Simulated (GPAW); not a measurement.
Input of a GPAW 26.7.0 run:

run.py

```python
import numpy as np
from ase import Atoms
from ase.dft.bandgap import bandgap
from ase.io import write
from gpaw import GPAW, PW
from gpaw.response import ResponseContext, ResponseGroundStateAdapter
from gpaw.response.chiks import ChiKSCalculator
from gpaw.response.heisenberg import calculate_fm_magnon_energies
from gpaw.response.localft import LocalFTCalculator
from gpaw.response.mft import IsotropicExchangeCalculator
from gpaw.response.site_kernels import SphericalSiteKernels

atoms = Atoms(['Pd', 'Mn'],
              cell=[[2.9148596048, 0.0, 0.0],
                    [0.0, 2.9148596048, 0.0],
                    [0.0, 0.0, 3.6321764627]],
              scaled_positions=[[0.5, 0.5, 0.5],
                                [0.0, 0.0, 0.0]],
              pbc=True)
atoms.set_initial_magnetic_moments([0.0, 5.0])

calc = GPAW(mode=PW(400),
            xc='LDA',
            kpts={'size': (7, 7, 6), 'gamma': True},
            occupations={'name': 'fermi-dirac', 'width': 0.05},
            nbands=29,
            convergence={'density': 0.0001},
            maxiter=150,
            txt='gpaw.txt')
atoms.calc = calc
energy = atoms.get_potential_energy()
calc.write('gs.gpw')
write('result.traj', atoms)
print(f'Energy: {energy:.6f} eV')
print('Moments:', calc.get_magnetic_moments().round(3))
print('Fermi level:', round(calc.get_fermi_level(), 4), 'eV')
print(f'Gap: {bandgap(calc)[0]:.4f} eV, direct: {bandgap(calc, direct=True)[0]:.4f} eV')

dense = calc.fixed_density(kpts={'size': (8, 8, 6), 'gamma': True},
                           nbands=40, convergence={'bands': 34, 'eigenstates': 1e-12},
                           update_fermi_level=True, maxiter=300, txt='dense.txt')
dense.write('dense.gpw', mode='all')

sites = [1]
moments = calc.get_magnetic_moments()[sites]
q_qc = np.array([[0.0, 0.0, 0.0], [0.125, 0.0, 0.0], [0.25, 0.0, 0.0], [0.375, 0.0, 0.0], [0.125, 0.125, 0.0], [0.25, 0.25, 0.0], [0.375, 0.375, 0.0]])
gs = ResponseGroundStateAdapter.from_gpw_file('dense.gpw')
context = ResponseContext(txt='mft.txt')
chiks = ChiKSCalculator(gs, context, ecut=150, nbands=34, gammacentered=True)
exchange = IsotropicExchangeCalculator(chiks, LocalFTCalculator.from_rshe_parameters(gs, context))
kernels = SphericalSiteKernels(atoms.positions[sites], [[1.305] * len(sites)])
J_qab = np.array([exchange(q_c, kernels)[..., 0] for q_c in q_qc])
E_qn = calculate_fm_magnon_energies(J_qab, q_qc, moments)
np.savetxt('exchange.dat', np.c_[q_qc, 1000 * J_qab.real.reshape((len(q_qc), -1))], fmt='%.4f')
np.savetxt('magnons.dat', np.c_[q_qc, 1000 * E_qn.real], fmt='%.4f')
for q_c, E_n in zip(q_qc, E_qn):
    print(q_c.round(4), 'magnon energies (meV):', (1000 * E_n.real).round(2))
```

Potentials or basis: the program's PAW data sets (release 1.2.1) made for this functional, pw.

Run with:

```bash
$ OMP_NUM_THREADS=1 python run.py
```

**Question.** What does it give for the site moments?

**Answer.** Pd +0.36; Mn +3.77 μB.

**Question.** Estimate the band gap on the k mesh.

**Answer.** None (metal or under the smearing width).

**Question.** Estimate the net moment.

**Answer.** 4.39 μB per cell.

Caveat: the number of bands moves the energies at small q by some ten meV; the exchange constants hang on this mesh and on the site radius; magnon energies are noisy on this mesh.

Cost: the GPAW run behind this (2 atoms in its input) took 4.7 min on one thread of Arm Neoverse V2. The host was shared, so the time is rough.
